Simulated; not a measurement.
The system is MoSeS, a slab with vacuum.

```
Mo Se S
1.0
     3.24981    0.00000    0.00000
    -1.62490    2.81442    0.00000
     0.00000    0.00000   22.18204
Mo Se S
2 2 2
Direct
  0.66667 0.33333 0.45028
  0.33333 0.66667 0.15159
  0.33333 0.66667 0.37457
  0.33333 0.66667 0.52594
  0.66667 0.33333 0.22068
  0.66667 0.33333 0.08254
```

Base run:

* Program: an electronic-structure code
* Functional: HSE06
* Potentials or basis: built-in PAW
* Cutoff: 420 eV (not typed: the program's choice for these potentials)
* k mesh: 6 × 6 × 2
* Occupations: fermi-dirac, width 0.05 eV
* Spin: no spin polarisation

Its results: band gap on the k mesh 1.03 eV, direct; largest force 0.363 eV/Å.

Task: The run is repeated on the same cell with these changes: functional from HSE06 to PBE0. What comes out?

Result: Band gap on the k mesh 1.68 eV, direct; largest force 0.355 eV/Å.

Caveats: the PAW data sets come from PBE, with cores solved anew for the run's functional, which leaves a small shift of forces and pressure.

Wall time of the runs with 6 atoms in the input: PBE0 band structure, 2.7 min; HSE06 band structure, 3.2 min. They ran on one NVIDIA H100 GPU, with 2 threads of AMD EPYC 7R13 (Zen 3). Each time covers all that its run computed. The hosts were shared, so the times are rough. The program was a development build.
